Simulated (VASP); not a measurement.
# Sb8Pt7 (a cell with a defect) in VASP: notebook, part 2 of 3

VASP 6.6.1. Earlier steps stand in the parts before.

## (3) Single point, PBE

Contents of INCAR:

```
SYSTEM = Sb8Pt7
  ALGO = Fast
  EDIFF = 1E-7
  ENCUT = 520
  GGA = PE
  ISIF = 2
  ISMEAR = -1
  LASPH = .TRUE.
  LCHARG = .TRUE.
  LELF = .TRUE.
  LREAL = Auto
  LVHAR = .TRUE.
  LWAVE = .FALSE.
  NBANDS = 68
  NELM = 60
  PREC = Accurate
  SIGMA = 0.1
```

Contents of KPOINTS:

```
k-points
0
G
  2 2 3
  0 0 0
```

Contents of POSCAR:

```
Sb8Pt7
1.0
    4.1126580000      7.1233220000      0.0000000000
   -4.1126580000      7.1233220000      0.0000000000
    0.0000000000      0.0000000000      5.4490230000
Pt Sb
7 8
Direct
    0.0013628453     -0.0016444555      0.0747524832
   -0.0048019760      0.5014212500     -0.0019219959
   -0.0036208163      0.5008796795      0.5035025545
    0.5044594577     -0.0078316203     -0.0019001571
    0.5038624361     -0.0066414765      0.5035238427
    0.5044673135      0.5014194062     -0.0019120859
    0.5038490020      0.5008774444      0.5035130151
    0.1705014883      0.1674878655      0.2582484970
    0.3347054377      0.3316811162      0.7593273143
    0.1705061141      0.6600821985      0.2582209692
    0.3069938864      0.8455436516      0.7479843634
    0.6630937206      0.1674913632      0.2582506993
    0.8485560448      0.3039821950      0.7479917042
    0.6680396927      0.6650148849      0.2415421994
    0.8485514647      0.8455429480      0.7479896855
```

Potentials or basis: VASP PAW PBE potentials, release 64 (Pt, Sb).

Run with:

```bash
> cat potpaw_PBE.64/Pt/POTCAR potpaw_PBE.64/Sb/POTCAR > POTCAR
> mpirun -np 1 vasp_std > vasp.out
```

OUTCAR:

```text
SYSTEM = Sb8Pt7
   EDIFF = 1E-7
   ENCUT = 520
   GGA = PE
   ISIF = 2
   ISMEAR = -1
   LASPH = .TRUE.
   LREAL = Auto
   NELM = 60
   PREC = Accurate

 ion  position               nearest neighbor table
   1  0.001  0.998  0.075-  10 2.61  12 2.61   8 2.61  15 2.81  13 2.81  11 2.81
   2  0.995  0.501  0.998-  14 2.68   3 2.69   9 2.75   3 2.75   8 2.77  10 2.77  13 2.81  15 2.81

[... 802 lines left out ...]
  energy-cutoff  :      520.00
  volume of cell :      319.27
      direct lattice vectors                 reciprocal lattice vectors
     4.112658000  7.123322000  0.000000000     0.121575876  0.070191969  0.000000000
    -4.112658000  7.123322000  0.000000000    -0.121575876  0.070191969  0.000000000
     0.000000000  0.000000000  5.449023000     0.000000000  0.000000000  0.183519137

 POSITION                                       TOTAL-FORCE (eV/Angst)
 -----------------------------------------------------------------------------------
     -4.10029      7.12132      0.40733         0.000884      0.001210     -1.020295
      2.03073     10.66090      5.43855         0.042748      0.026374      0.096394
      2.03782     10.66546      2.74360         0.057848      0.031740      0.033224
     -2.00578     10.66096      5.43867        -0.039290      0.023553      0.092027
     -2.01313     10.66519      2.74371        -0.061695      0.035967      0.033980
      0.01254      7.16525      5.43860        -0.002613     -0.050984      0.093231
      0.01222      7.15699      2.74365        -0.000014     -0.071535      0.032129
      0.01239      2.40761      1.40720        -0.001329     -0.193871      0.115584
      0.01244      4.74689      4.13759        -0.001204      0.000984      0.145872
     -2.01346      5.91655      1.40705        -0.169319      0.097829      0.115784
     -2.21487      8.20990      4.07578         0.151696      0.089363      0.048752
      2.03824      5.91653      1.40721         0.168275      0.097180      0.113993
      2.23965      8.20990      4.07582        -0.147602      0.085370      0.051147
      0.01244      9.49578      1.31617         0.000355      0.000016     -0.000541
      0.01237     12.06758      4.07581         0.001259     -0.173195      0.048721
 -----------------------------------------------------------------------------------
    total drift:                               -0.001589     -0.000343     -0.007158

  FREE ENERGIE OF THE ION-ELECTRON SYSTEM (eV)
  ---------------------------------------------------
  free  energy   TOTEN  =       -81.1405646763 eV

  energy  without entropy=      -80.8898960008  energy(sigma->0) =      -81.01523034
```

OSZICAR:

```text
N       E                     dE             d eps       ncg     rms          rms(c)
DAV:   1     0.712946127836E+03    0.71295E+03   -0.45321E+04  1088   0.142E+03
DAV:   2    -0.345946071011E+02   -0.74754E+03   -0.71057E+03  1232   0.267E+02
DAV:   3    -0.817444635082E+02   -0.47150E+02   -0.44993E+02  1320   0.679E+01
[... 11 lines left out ...]
RMM:  15    -0.811405647311E+02    0.89074E-06   -0.90580E-06  1436   0.848E-03    0.375E-03
RMM:  16    -0.811405644135E+02    0.31756E-06   -0.11494E-06  1137   0.347E-03    0.192E-03
RMM:  17    -0.811405645542E+02   -0.14071E-06   -0.36338E-07   883   0.171E-03    0.699E-04
RMM:  18    -0.811405647294E+02   -0.17519E-06   -0.85761E-08   682   0.907E-04    0.692E-04
RMM:  19    -0.811405646763E+02    0.53162E-07   -0.24864E-08   547   0.499E-04
   1 F= -.81140565E+02 E0= -.81015230E+02  d E =-.250669E+00
```

stdout:

```text
POSCAR found type information on POSCAR PtSb
 POSCAR found :  2 types and      15 ions
 scaLAPACK will be used
 LDA part: xc-table for (Slater+PW92), standard interpolation
 POSCAR, INCAR and KPOINTS ok, starting setup
 FFT: planning ... GRIDC
 FFT: planning ... GRID_SOFT
 FFT: planning ... GRID
 WAVECAR not read
 entering main loop
```

Run time: 5.1 min. Hardware: 1 thread of Intel Xeon 6975P-C (Granite Rapids), shared host; peak memory 0.43 GiB.

What came out:

```
Free energy            : -81.1406 eV
Pressure               : 5.8 GPa
Largest force          : 1.020 eV/Å
Band gap on the k mesh : none (metal or under the smearing width)
```

Forces on the atoms (eV/Å):
```
Pt   0.001  0.001 -1.020
Pt   0.043  0.026  0.096
Pt   0.058  0.032  0.033
Pt  -0.039  0.024  0.092
Pt  -0.062  0.036  0.034
Pt  -0.003 -0.051  0.093
Pt   0.000 -0.072  0.032
Sb  -0.001 -0.194  0.116
Sb  -0.001  0.001  0.146
Sb  -0.169  0.098  0.116
Sb   0.152  0.089  0.049
Sb   0.168  0.097  0.114
Sb  -0.148  0.085  0.051
Sb   0.000  0.000 -0.001
Sb   0.001 -0.173  0.049
```

Caveat: the k mesh is coarse (spacing up to 0.44 Å⁻¹), so the values aren't converged. The run has no spin-orbit coupling, so splittings on Pt, Sb are missing.

## (4) Single point, PBE

Contents of INCAR:

```
SYSTEM = Sb8Pt7
PREC = Accurate
ENCUT = 520
EDIFF = 1E-6
ISMEAR = -1
SIGMA = 0.1
LREAL = Auto
LASPH = .TRUE.
NELM = 100
ALGO = Fast
ISIF = 2
LWAVE = .FALSE.
LCHARG = .FALSE.
GGA = PE
NBANDS = 68
```

Contents of KPOINTS:

```
Automatic mesh
0
G
  2 2 3
  0 0 0
```

Contents of POSCAR:

```
Sb8Pt7
1.0
    4.1126580000      7.1233220000      0.0000000000
   -4.1126580000      7.1233220000      0.0000000000
    0.0000000000      0.0000000000      5.4490230000
Pt Sb
7 8
Direct
    0.0008828397     -0.0012673513      0.5005664318
    0.0008594556      0.4987953403      0.0005742314
    0.0008666680      0.4987179359      0.5005748737
    0.5008861233     -0.0012297832      0.0005795534
    0.5008365111     -0.0012429226      0.5005783606
    0.5008957412      0.4987462797      0.0005968042
    0.5008794319      0.4987387238      0.5006014840
    0.1617053401      0.1596013480      0.2416631385
    0.3341990289      0.3320906601      0.7358686135
    0.1617434366      0.6770240654      0.2417246174
    0.3225763517      0.8378980730      0.7594579799
    0.6791674306      0.1596034406      0.2417391154
    0.8400459890      0.3204216973      0.7594682570
    0.6675305102      0.6654248160      0.2653244444
    0.8400060945      0.8378969962      0.7593966845
```

Potentials or basis: VASP PAW PBE potentials, release 64 (Pt, Sb).

Run with:

```bash
> cat potpaw_PBE.64/Pt/POTCAR potpaw_PBE.64/Sb/POTCAR > POTCAR
> mpirun -np 1 vasp_std > vasp.out
```

OUTCAR:

```text
SYSTEM = Sb8Pt7
   PREC = Accurate
   ENCUT = 520
   EDIFF = 1E-6
   ISMEAR = -1
   LREAL = Auto
   LASPH = .TRUE.
   NELM = 100
   ISIF = 2
   GGA = PE

 ion  position               nearest neighbor table
   1  0.001  0.999  0.501-  15 2.69  10 2.69  12 2.69  11 2.69  13 2.69   8 2.69
   2  0.001  0.499  0.001-   3 2.72   3 2.72  10 2.75  15 2.75   8 2.75  13 2.75   9 2.78  14 2.78

   3  0.001  0.499  0.501-  14 2.70   9 2.70   2 2.72   2 2.72  13 2.80   8 2.80  15 2.80  10 2.80

   4  0.501  0.999  0.001-   5 2.72   5 2.72  12 2.75  15 2.75   8 2.75  11 2.75   9 2.78  14 2.78
[... 7 lines left out ...]
   8  0.162  0.160  0.242-   1 2.69   4 2.75   2 2.75   3 2.80   5 2.80  13 3.49  11 3.49  13 3.63
                            11 3.63   9 3.65   9 3.69
   9  0.334  0.332  0.736-   7 2.70   5 2.70   3 2.70   4 2.78   2 2.78   6 2.78  10 3.65  12 3.65
                             8 3.65   8 3.69  10 3.69  12 3.69
  10  0.162  0.677  0.242-   1 2.69   2 2.75   6 2.75   7 2.80   3 2.80  11 3.49  15 3.49  15 3.63
                            11 3.63   9 3.65   9 3.69
  11  0.323  0.838  0.759-   1 2.69   6 2.75   4 2.75   5 2.80   7 2.80   8 3.49  10 3.49  10 3.63
                             8 3.63  14 3.65  14 3.69
  12  0.679  0.160  0.242-   1 2.69   4 2.75   6 2.75   7 2.80   5 2.80  13 3.49  15 3.49  15 3.63
                            13 3.63   9 3.65   9 3.69
  13  0.840  0.320  0.759-   1 2.69   6 2.75   2 2.75   3 2.80   7 2.80   8 3.49  12 3.49  12 3.63
                             8 3.63  14 3.65  14 3.69
  14  0.668  0.665  0.265-   5 2.70   3 2.70   7 2.70   6 2.78   2 2.78   4 2.78  15 3.64  11 3.65
                            13 3.65  11 3.69  13 3.69  15 3.69
  15  0.840  0.838  0.759-   1 2.69   2 2.75   4 2.75   5 2.80   3 2.80  12 3.49  10 3.49  12 3.63
                            10 3.63  14 3.64  14 3.69

  LATTYP: Found a hexagonal cell.
 ALAT       =     8.2253068113
 C/A-ratio  =     0.6624704859

  Lattice vectors:

 A1 = (   4.1126580000,  -7.1233220000,   0.0000000000)
 A2 = (   4.1126580000,   7.1233220000,   0.0000000000)
 A3 = (   0.0000000000,   0.0000000000,   5.4490230000)

Analysis of symmetry for initial positions (statically):
=====================================================================
 Subroutine PRICEL returns:
 Original cell was already a primitive cell.

 Routine SETGRP: Setting up the symmetry group for a
 hexagonal supercell.

 Subroutine GETGRP returns: Found  1 space group operations
 (whereof  1 operations were pure point group operations)
 out of a pool of 24 trial point group operations.

The static configuration has the point symmetry C_1 .

Analysis of symmetry for dynamics (positions and initial velocities):
=====================================================================
 Subroutine PRICEL returns:
 Original cell was already a primitive cell.

 Routine SETGRP: Setting up the symmetry group for a
 hexagonal supercell.

 Subroutine GETGRP returns: Found  1 space group operations
 (whereof  1 operations were pure point group operations)
 out of a pool of 24 trial point group operations.

The dynamic configuration has the point symmetry C_1 .

[... 94 lines left out ...]
   ions per type =               7   8
   NGX,Y,Z   is equivalent  to a cutoff of  12.94, 12.94, 12.81 a.u.
   NGXF,Y,Z  is equivalent  to a cutoff of  25.87, 25.87, 25.63 a.u.
 SYSTEM =  Sb8Pt7
   PREC   = accura    normal or accurate (medium, high low for compatibility)
   ISTART =      0    job   : 0-new  1-cont  2-samecut
   ICHARG =      2    charge: 1-file 2-atom 10-const
   ISPIN  =      1    spin polarized calculation?
   LNONCOLLINEAR =      F non collinear calculations
   LSORBIT =      F    spin-orbit coupling
   LASPH  =      T    aspherical Exc in radial PAW
   ENCUT  =  520.0 eV  38.22 Ry    6.18 a.u.  15.29 15.29 10.13*2*pi/ulx,y,z
   NELM   =    100;   NELMIN=  2; NELMDL= -5     # of ELM steps
   EDIFF  = 0.1E-05   stopping-criterion for ELM
   LREAL  =      T    real-space projection
   EDIFFG = 0.1E-04   stopping-criterion for IOM
   NSW    =      0    number of steps for IOM
   IBRION =     -1    ionic relax: 0-MD 1-quasi-New 2-CG
   NFREE  =      0    steps in history (QN), initial steepest desc. (CG)
   ISIF   =      2    stress and relaxation
   ISYM   =      2    0-nonsym 1-usesym 2-fastsym
   POTIM  = 0.5000    time-step for ionic-motion
   TEBEG  =    0.0;   TEEND  =   0.0 temperature during run
   PSTRESS=    0.0 pullay stress
   NELECT =     110.0000    total number of electrons
   NUPDOWN=      -1.0000    fix difference up-down
   EMIN   =  10.00;   EMAX   =-10.00  energy-range for DOS
   EFERMI =   0.00;   METHOD = LEGACY
   ISMEAR =    -1;   SIGMA  =   0.10  broadening in eV -4-tet -1-fermi 0-gaus
   EFERMI_NEDOS =   21; number of points for ismear=-14 and -15
   IALGO  =     68    algorithm
   IMIX   =      4    mixing-type and parameters
     AMIX     =   0.40;   BMIX     =  1.00
     AMIX_MAG =   1.60;   BMIX_MAG =  1.00
  volume/ion in A,a.u.               =      21.28       143.63
  Fermi-wavevector in a.u.,A,eV,Ry     =   1.147681  2.168802 17.921203  1.317171
  Thomas-Fermi vector in A             =   2.284360
   LORBIT       =      0    0 simple, 1 ext, 2 COOP (PROOUT), +10 PAW based schemes
   GGA     = PE    functional components
   LHFCALC =     F    Hartree Fock is set to
   AEXX    =    0.0000 exact exchange contribution
   IVDW    =     0    specifies the selected vdW correction
   LEPSILON=     F    determine dielectric tensor
   LRPA    =     F    only Hartree local field effects (RPA)
 non-spin polarized calculation
 RMM-DIIS sequential band-by-band and
  energy-cutoff  :      520.00
  volume of cell :      319.27
 maximum number of plane-waves:      8613
 NGX is ok and might be reduce to    64
   NGX = 31   NGY = 31   NGZ = 21

 number of electron     109.9999989 magnetization

 Free energy of the ion-electron system (eV)
  ---------------------------------------------------
  ext. energy  EPLUGINS =         0.00000000
  ---------------------------------------------------
  free energy    TOTEN  =       -81.45131381 eV

  energy without entropy =      -81.20863778  energy(sigma->0) =      -81.32997580

 E-fermi :   9.6346     XC(G=0): -11.1878

 val. band max:        9.5742523347   @ k =   0.5000   0.0000   0.3333
 cond. band min:       9.6974708628   @ k =   0.0000   0.0000   0.0000
 fundamental gap:      0.1232185281
 Fermi energy:         9.6346123216

 k-point     1 :       0.0000    0.0000    0.0000
  band No.  band energies     occupation
      1      -3.1215      2.00000
      2      -0.8800      2.00000
      3      -0.7234      2.00000
      4      -0.7233      2.00000
      5      -0.6342      2.00000
      6      -0.6290      2.00000
[... 549 lines left out ...]
     66      13.1087      0.00000
     67      13.3360      0.00000
 [bands above 67 left out]

------------------------ aborting loop because EDIFF is reached ----------------------------------------

  FORCE on cell =-STRESS in cart. coord.  units (eV):
  Direction    XX          YY          ZZ          XY          YZ          ZX
  --------------------------------------------------------------------------------------
  -------------------------------------------------------------------------------------
  Total       10.7149251     10.7078648     12.1762190     -0.0058792     -0.0012784      0.0042822
  in kB       53.7707274     53.7352967     61.1039415     -0.0295037     -0.0064153      0.0214895
  external PRESSURE =      56.2033219 kB  Pullay stress =       0.0000000 kB

 VOLUME and BASIS-vectors are now :
 -----------------------------------------------------------------------------
  energy-cutoff  :      520.00
  volume of cell :      319.27
      direct lattice vectors                 reciprocal lattice vectors
     4.112658000  7.123322000  0.000000000     0.121575876  0.070191969  0.000000000
    -4.112658000  7.123322000  0.000000000    -0.121575876  0.070191969  0.000000000
     0.000000000  0.000000000  5.449023000     0.000000000  0.000000000  0.183519137

 POSITION                                       TOTAL-FORCE (eV/Angst)
 -----------------------------------------------------------------------------------
     -4.10381      7.12058      2.72760         0.002900     -0.001062      0.000237
     -2.04784      3.55920      0.00313         0.003714     -0.002397      0.000432
     -2.04749      3.55870      2.72764         0.002800     -0.001004      0.000642
     -2.04763     10.68253      0.00316         0.003673     -0.002233      0.000225
     -2.04778     10.68209      2.72766         0.003268     -0.001593      0.000475
      0.00884      7.12077      0.00325         0.002009     -0.001758      0.000232
      0.00880      7.12060      2.72779         0.002422     -0.001472      0.000593
      0.00865      2.28877      1.31683        -0.003343      0.000254      0.009329
      0.00867      4.74620      4.00976        -0.002689      0.001656     -0.000726
     -2.11917      5.97481      1.31716        -0.002031      0.001585      0.010306
     -2.11934      8.26643      4.13830        -0.002195      0.000202     -0.009407
      2.13679      5.97483      1.31724        -0.002128      0.001174      0.008705
      2.13704      8.26639      4.13836        -0.002334      0.002621     -0.008524
      0.00866      9.49507      1.44576        -0.002693      0.001079     -0.001248
      0.00867     11.95224      4.13797        -0.003374      0.002949     -0.011271
 -----------------------------------------------------------------------------------
    total drift:                                0.039889     -0.010077      0.012981

  FREE ENERGIE OF THE ION-ELECTRON SYSTEM (eV)
  ---------------------------------------------------
  free  energy   TOTEN  =       -81.4513138122 eV

  energy  without entropy=      -81.2086377780  energy(sigma->0) =      -81.32997580
```

Run time: 3.9 min. Hardware: 1 thread of Intel Xeon Platinum 8488C (Sapphire Rapids), shared host; peak memory 0.45 GiB.

What came out:

| Quantity | Value |
| --- | --- |
| Free energy | -81.4513 eV |
| Pressure | 5.6 GPa |
| Largest force | 0.012 eV/Å |
| Band gap on the k mesh | none (metal or under the smearing width) |

Forces in eV/Å, atoms in the order of the input:
```
Pt   0.003 -0.001  0.000
Pt   0.004 -0.002  0.000
Pt   0.003 -0.001  0.001
Pt   0.004 -0.002  0.000
Pt   0.003 -0.002  0.000
Pt   0.002 -0.002  0.000
Pt   0.002 -0.001  0.001
Sb  -0.003  0.000  0.009
Sb  -0.003  0.002 -0.001
Sb  -0.002  0.002  0.010
Sb  -0.002  0.000 -0.009
Sb  -0.002  0.001  0.009
Sb  -0.002  0.003 -0.009
Sb  -0.003  0.001 -0.001
Sb  -0.003  0.003 -0.011
```

Stress tensor (GPa, compression positive):
```
5.38 0.00 0.00
0.00 5.37 0.00
0.00 0.00 6.11
```

Caveat: the k mesh is coarse (spacing up to 0.44 Å⁻¹), so the values aren't converged. Spin-orbit coupling is left out, which matters for the levels of Pt, Sb.

## (5) Single point, PBE

Contents of INCAR:

```
PREC     = Accurate       # precision mode
ENCUT    = 520            # plane-wave cutoff, eV
EDIFF    = 1E-7           # SCF threshold, eV
ISMEAR   = -1             # smearing method
SIGMA    = 0.1            # smearing width, eV
LREAL    = Auto         
LASPH    = T              # aspherical terms in the spheres
NELM     = 60             # most SCF steps
ALGO     = Fast           # electronic algorithm
ISIF     = 2              # what is computed and relaxed
LWAVE    = F              # write WAVECAR
LCHARG   = T              # write CHGCAR
GGA      = PE             # functional
LELF     = T              # ELF
LVHAR    = T            
NBANDS   = 68             # bands
```

Contents of KPOINTS:

```
regular mesh
0
Gamma
  2 2 3
```

Contents of POSCAR:

```
Sb8Pt7
1.0
    4.1126580000      7.1233220000      0.0000000000
   -4.1126580000      7.1233220000      0.0000000000
    0.0000000000      0.0000000000      5.4490230000
Pt Sb
7 8
Direct
    0.0009650381     -0.0013266671      0.4271228072
   -0.0040869960      0.5012025272     -0.0017843566
   -0.0051217250      0.5017164318      0.5036260629
    0.5035084417     -0.0063958586     -0.0017757312
    0.5040159088     -0.0074331346      0.5036337707
    0.5035091893      0.5011953572     -0.0017794016
    0.5040125404      0.5017232666      0.5036312014
    0.1700760842      0.1677724645      0.2433755556
    0.3343082471      0.3319966034      0.7425868821
    0.1700744132      0.6604660285      0.2433733534
    0.3066335061      0.8458373495      0.7536763930
    0.6627548220      0.1677766351      0.2433839975
    0.8481379788      0.3043390537      0.7536886888
    0.6676422777      0.6653308772      0.2603569484
    0.8481404009      0.8458358086      0.7536776776
```

Run with:

```bash
> cat potpaw_PBE.64/Pt/POTCAR potpaw_PBE.64/Sb/POTCAR > POTCAR
> mpirun -np 1 vasp_std > vasp.out
```

Wall time 4 min (1 thread of Intel Xeon Platinum 8488C (Sapphire Rapids), shared host); peak memory 0.45 GiB.

The run converged. Its results:

```yaml
Free_energy: -81.1419 eV
Pressure: 5.8 GPa
Largest_force: 1.019 eV/Å
Band_gap_on_the_k_mesh: none (metal or under the smearing width)
```

Forces on the atoms (eV/Å):
```
Pt   0.004 -0.001  1.019
Pt   0.061  0.035 -0.032
Pt   0.042  0.025 -0.096
Pt  -0.063  0.036 -0.036
Pt  -0.043  0.026 -0.096
Pt  -0.001 -0.072 -0.033
Pt   0.000 -0.049 -0.094
Sb  -0.002 -0.194 -0.113
Sb  -0.001  0.000 -0.151
Sb  -0.168  0.097 -0.116
Sb   0.151  0.087 -0.047
Sb   0.169  0.099 -0.112
Sb  -0.151  0.087 -0.048
Sb   0.001 -0.001  0.002
Sb   0.000 -0.175 -0.046
```

Stress tensor (GPa, compression positive):
```
5.44 0.00 0.00
0.00 5.43 0.00
0.00 0.00 6.46
```

Levels at points of the mesh, in eV from the Fermi level:
```
           k point  band 52  band 53  band 54  band 55  band 56  band 57
(0.00, 0.00, 0.00)    -2.06    -0.99    -0.99    -0.64     0.02     0.39
(0.50, 0.00, 0.00)    -0.97    -0.74    -0.47     0.04     0.41     0.45
(0.50, 0.50, 0.00)    -0.97    -0.74    -0.47     0.04     0.41     0.45
(0.00, 0.50, 0.00)    -0.97    -0.74    -0.47     0.04     0.41     0.45
```

Caveat: the k mesh is coarse (spacing up to 0.44 Å⁻¹), so the values aren't converged. The run has no spin-orbit coupling, so splittings on Pt, Sb are missing.

(Continued in part 3 of 3.)
